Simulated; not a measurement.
# LuH2 (fluorite): zero-pressure volume and bulk modulus with PBE + D3(BJ)

The task here is to estimate one member of a computed series from the others.

Program: an electronic-structure code. Level of theory: DFT PBE + D3(BJ), scalar-relativistic, plane waves, PAW. These are calculated values, not measurements.

## The system as given

The structure is cubic, space group Fm-3m (No. 225). Conventional cell: a = 5.033 Å, b = 5.033 Å, c = 5.033 Å, α = 90.00°, β = 90.00°, γ = 90.00°. Lu (site symmetry m-3m) is surrounded by 8 H at 2.18 Å. H (site symmetry -43m) has 4 Lu at 2.18 Å as nearest neighbours.

Structure file:

```
CELL_PARAMETERS angstrom
0.00000 2.51650 2.51650
2.51650 0.00000 2.51650
2.51650 2.51650 0.00000
ATOMIC_POSITIONS crystal
Lu 0.00000 0.00000 0.00000
H 0.25000 0.25000 0.25000
H 0.75000 0.75000 0.75000
```

An earlier run on this cell at PBE gave -0.67 GPa at 10.624 Å³/atom (8×8×8 mesh), a metal on this mesh.

The first run:

input.yaml reads:

```yaml
crystal:
  lattice:
    - [0.0, 2.5165015071, 2.5165015071]
    - [2.5165015071, 0.0, 2.5165015071]
    - [2.5165015071, 2.5165015071, 0.0]
  atoms:
    - { symbol: Lu, position: [0.0, 0.0, 0.0] }
    - { symbol: H, position: [0.25, 0.25, 0.25] }
    - { symbol: H, position: [0.75, 0.75, 0.75] }
basis:
  ecutwfc: 420
  ecutrho_ratio: 4
kpoints:
  mp_grid: { grid: [8, 8, 8] }
hamiltonian:
  xc: pbe
  dispersion: d3bj
scf:
  occupations: { method: gaussian, width: 0.05 }
output:
  forces: true
  stress: true
  eigenvalues: true
```

Started as:

```sh
$ dft run input.yaml --threads 4 --pin off --max-ram 6144MiB --backend cpu --events-out ev --progress --plain --runs-dir out
```

Steps of the session up to this table: At the given cell; Stepping to 10.366 Å³/atom; Stepping to 10.201 Å³/atom; Volume × 0.98 of the new zero; Volume × 1.02 of the new zero; Volume × 0.96 of the new zero; Volume × 1.04 of the new zero.

One table of the session follows, with a row left open; its other results are not shown here.

```
volume (Å³/atom)  energy (meV/atom)  pressure (GPa)
           9.793               5.22            4.24
           9.997               1.25            2.01
          10.201               0.00           -0.02
          10.405                  ?               ?
          10.609               4.66           -3.53
```

Estimate the missing values for volume (Å³/atom) = 10.405.

Worked estimate for «energy (meV/atom)». A straight line through the neighbours (10.201, 0.00) and (10.609, 4.66) gives 0.00 + (4.66 − 0.00) × (10.405 − 10.201) / (10.609 − 10.201) = 2.33; a parabola fitted to 3 rows on both sides gives 1.14.

The run gave: energy (meV/atom): 1.22; pressure (GPa): -1.86. In «energy (meV/atom)» the line misses by +1.11 and the parabola by -0.08.

volume (Å³/atom), energy (meV/atom) and a bar:
```
     9.79        5.2 ##############################
    10.00        1.3 #######
    10.20        0.0 
    10.40        1.2 #######
    10.61        4.7 ###########################
```

Caveats from the session: Against the measured lattice constant a of LuH2, 5.036 Å (powder; “Stabilization of High‐Pressure Phase of Face‐Centered Cubic Lutetium Trihydride at Ambient Conditions”, 2024, pmc:11304239), the calculated 4.965 Å is off by -1.4 %. 2 values of this kind are on record (5.033 to 5.036 Å); this one was drawn at random, those with a stated uncertainty first.

**Measured values.**

“Stabilization of High‐Pressure Phase of Face‐Centered Cubic Lutetium Trihydride at Ambient Conditions”, 2024, pmc:11304239 reports, for a powder of LuH2: lattice constant a 5.036 ± 0.001 Å.

Run times: 8 of the runs behind this (inputs of 3 atoms) took 0.44 to 0.98 s of wall time each (median 0.45 s), on 4 threads of Arm Neoverse V1. For example: PBE single point, 0.98 s. The hosts were shared with other jobs. The program was a development build.
